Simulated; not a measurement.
Runs of the program on TiSeS. The structure is trigonal, space group P3m1 (No. 156). The conventional cell has a = 3.488 Å, b = 3.488 Å, c = 6.182 Å, α = 90.00°, β = 90.00°, γ = 120.00°. Around Se (site symmetry 3m) lie 3 Ti at 2.57 Å. Around Ti (site symmetry 3m) lie 3 S at 2.41 Å and 3 Se at 2.57 Å. Around S (site symmetry 3m) lie 3 Ti at 2.41 Å. The cell comes from a database or a generator and needn't be the stable form of this composition.

| task | level | cell | k mesh | atoms under strain | gap on the mesh (eV) | pressure (GPa) | relaxed volume (Å³/atom) |
| --- | --- | --- | --- | --- | --- | --- | --- |
| relaxation of cell and atoms | PBEsol | relaxed | 9 × 9 × 5 | - | none | 0.0 | (b) |
| relaxation of cell and atoms | PBEsol+D3(BJ) | relaxed | 9 × 9 × 5 | - | none | 0.0 | 17.97 |
| elastic constants | PBEsol | as given | 8 × 8 × 4 | relaxed | none | -2.6 | - |
| relaxation of cell and atoms | PBEsol+D3(BJ)-ATM | relaxed | 9 × 9 × 5 | - | none | 0.0 | 18.13 |
| density of states | PBEsol | as given | 8 × 8 × 4 | - | none | (a) | - |

Alike in all rows: potentials or basis built-in PAW; no spin polarisation; cutoff (eV) 420; smearing fermi-dirac 0.05 eV.

**Question.** Estimate the missing entries.

**Answer.** (a) -2.8; (b) 19.71.

Caveats: the PAW data sets come from PBE, with cores solved anew for the run's functional, which leaves a small shift of forces and pressure; the plane-wave basis is chosen anew once the cell has moved, so the energies of steps on either side of that aren't comparable (some runs); this functional lacks dispersion, which binds the layers, so the pressure and a relaxed spacing across them are unreliable (some runs); the volume moved by over 15 % (some runs); elastic constants of metals need much finer meshes, so these are rough (some runs).

A k mesh can miss the band edges, and the runs leave out spin-orbit coupling on Se.

A gap of «none» marks a metal or a gap under the smearing width.

Time and hardware: 5 timed runs behind this (inputs of 3 atoms) took 6.2 s to 2.5 min of wall time each (median 64 s), on 2 threads of Arm Neoverse V2 or Intel Xeon at 2.5 GHz (Skylake/Cascade Lake). For example: PBEsol cell relaxation, 54 s; PBEsol+D3(BJ) cell relaxation, 69 s; PBEsol elastic-constant run, 2.5 min. Launch command: `dft run input.yaml --threads 2 --pin off --max-ram 5632MiB --backend cpu --events-out ev --progress --plain --runs-dir out`. The times give a sense of scale, and aren't a controlled comparison. The hosts were shared, and the program was a development build.
